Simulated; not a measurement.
Crystal: B2W.

```
CELL_PARAMETERS angstrom
3.02000 0.00000 0.00000
-1.51000 2.61540 0.00000
0.00000 0.00000 3.05000
ATOMIC_POSITIONS crystal
W 0.00000 0.00000 0.00000
B 0.66667 0.33333 0.50000
B 0.33333 0.66667 0.50000
```

- Program: an electronic-structure code
- Task: relaxation of cell and atoms
- Functional: PBE
- Dispersion: D4
- Potentials or basis: built-in PAW
- Cutoff: 420 eV (not typed: the program's choice for these potentials)
- k mesh: 10 × 10 × 9
- Occupations: fermi-dirac, width 0.05 eV
- Spin: no spin polarisation

At the start: volume 8.03 Å³/atom.

**Question.** How do energy, volume and symmetry change on relaxing?

**Answer.** It ends after 9 steps and the volume is 8.64 Å³/atom (+7.6 %); space group P6/mmm (No. 191, to 0.05 Å).

The path:
```csv
step,energy change (eV),largest force (eV/Å),volume (Å³)
1,0.0000,0.0000,24.09
2,-0.1800,0.0000,25.71
3,-0.1939,0.0000,25.88
4,-0.2035,0.0000,25.93
5,-0.2037,0.0000,25.90
6,-0.2037,0.0000,25.90
7,-0.2083,0.0000,25.90
8,-0.2083,0.0000,25.91
9,-0.2083,0.0000,25.91
```

Final structure:
```
CELL_PARAMETERS angstrom
3.00872 0.00000 0.00000
-1.50436 2.60563 0.00000
0.00000 0.00000 3.30526
ATOMIC_POSITIONS crystal
W 0.00000 0.00000 0.00000
B 0.66667 0.33333 0.50000
B 0.33333 0.66667 0.50000
```

Caveat: the plane-wave basis is chosen anew once the cell has moved, so the energies of steps on either side of that aren't comparable; pairwise dispersion overbinds metals, which lowers pressure and volume.

Cost: a run of the PBE+D4 cell relaxation behind this (3 atoms in its input) took 21 s (wall time) on one thread of Intel Xeon at 2.3 GHz, with a peak memory of 0.35 GiB. Command: `dft run input.yaml --threads 1 --pin off --max-ram 3584MiB --backend cpu --events-out ev --progress --plain --runs-dir out`. The host was shared with other jobs. The program was a development build.
